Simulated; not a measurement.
## Two states of TiClO

```
CELL_PARAMETERS angstrom
3.74247 0.00000 0.00000
0.00000 6.67523 0.00000
0.00000 0.00000 7.92931
ATOMIC_POSITIONS crystal
Ti 0.00000 0.25000 0.12200
Ti 0.00000 0.75000 0.12200
Ti 0.50000 0.00000 0.87800
Ti 0.50000 0.50000 0.87800
Cl 0.00000 0.00000 0.32000
Cl 0.00000 0.50000 0.32000
Cl 0.50000 0.25000 0.68000
Cl 0.50000 0.75000 0.68000
O 0.00000 0.00000 0.93500
O 0.00000 0.50000 0.93500
O 0.50000 0.25000 0.06500
O 0.50000 0.75000 0.06500
```

The numbers come from plane-wave PAW DFT: PBE, with U_eff = 5.33 eV on Ti d (all-electron-ortho-atomic projectors), 420 eV, 6×3×3 Γ-centred k points, fermi-dirac occupations (width 0.0613 eV). Nothing was relaxed.

State A: Ti1 up, Ti2 down, Ti3 up, Ti4 down (collinear spin). State B: Ti1 up, Ti2 up, Ti3 up, Ti4 down (collinear spin).

Task: Which state is lower, and how do they differ?

Result: State A is lower by 2.5 meV an atom at zero smearing.

```tsv
state	free energy (meV/atom)	largest moment in a small sphere (μB)	net moment (μB/cell)	gap on mesh (eV)	pressure (GPa)	largest force (eV/Å)
A	0.0	0.66	0.00	3.60	15.7	2.41
B	2.5	0.68	2.00	3.53	15.8	2.42
```

Origin: a database entry at a rescaled volume. Caveats: forces this large suggest misplaced atoms in the database entry; atoms or cell far from equilibrium; an odd or shifted mesh can miss the band edges, so this level's true gap may be smaller.

Of two timed runs behind this (inputs of 12 atoms), the shorter needed 95 s of wall time and the longer 1.7 min, on 2 threads (processor not recorded). The program was a development build.
